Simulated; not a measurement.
Runs of the program on CrPdO2. Symmetry: R-3m, No. 166, trigonal system. Conventional cell: a = 2.944 Å, b = 2.944 Å, c = 18.058 Å, α = 90.00°, β = 90.00°, γ = 120.00°. Pd (site symmetry -3m) has 2 O at 2.01 Å as nearest neighbours. Cr (site symmetry -3m) is surrounded by 6 O at 1.97 Å. O (site symmetry 3m) has 3 Cr at 1.97 Å and 1 Pd at 2.01 Å as nearest neighbours. The cell is a database's computed one.

```csv
task,level,cell,smearing,gap on the mesh (eV),pressure (GPa),moment (μB),relaxed volume (Å³/atom)
single point,PBE,as given,gaussian 0.029 eV,none,(a),2.80,-
relaxation of cell and atoms,revPBE+D4,relaxed,fermi-dirac 0.05 eV,none,0.0,2.81,11.24
relaxation of cell and atoms,BLYP+D4,relaxed,fermi-dirac 0.05 eV,none,0.0,2.80,11.38
relaxation of cell and atoms,BLYP+D3(BJ),relaxed,fermi-dirac 0.05 eV,-,0.0,2.81,11.42
```

Alike in all rows: potentials or basis built-in PAW; spin collinear, ferromagnetic start; k mesh 10 × 10 × 10; cutoff (eV) 420.

Estimate the missing entries.

(a) 3.7.

Caveats: a cell with one magnetic atom can't hold antiferromagnetic order, which such compounds often take; semilocal functionals often make such compounds metallic where correlation or magnetic order opens a gap, which also shifts bond lengths (some runs); the plane-wave basis is chosen anew once the cell has moved, so the energies of steps on either side of that aren't comparable (some runs); the PAW data sets come from PBE, with cores solved anew for the run's functional, which leaves a small shift of forces and pressure (some runs); pairwise dispersion overbinds metals, which lowers pressure and volume (some runs).

A k mesh can miss the band edges, and the runs leave out spin-orbit coupling on Pd.

A gap of «none» marks a metal or a gap under the smearing width.

Wall times with 4 atoms in the input: PBE single point, 6.3 s; BLYP+D3(BJ) cell relaxation, 31 s; BLYP+D4 cell relaxation, 36 s; revPBE+D4 cell relaxation, 58 s. They ran on 2 threads of AMD EPYC 9R14 (Zen 4). Launch command: `dft run input.yaml --threads 2 --pin off --max-ram 5632MiB --backend cpu --events-out ev --progress --plain --runs-dir out`. The times give a sense of scale, and aren't a controlled comparison. The hosts were shared, so the times are rough. The program was a development build.
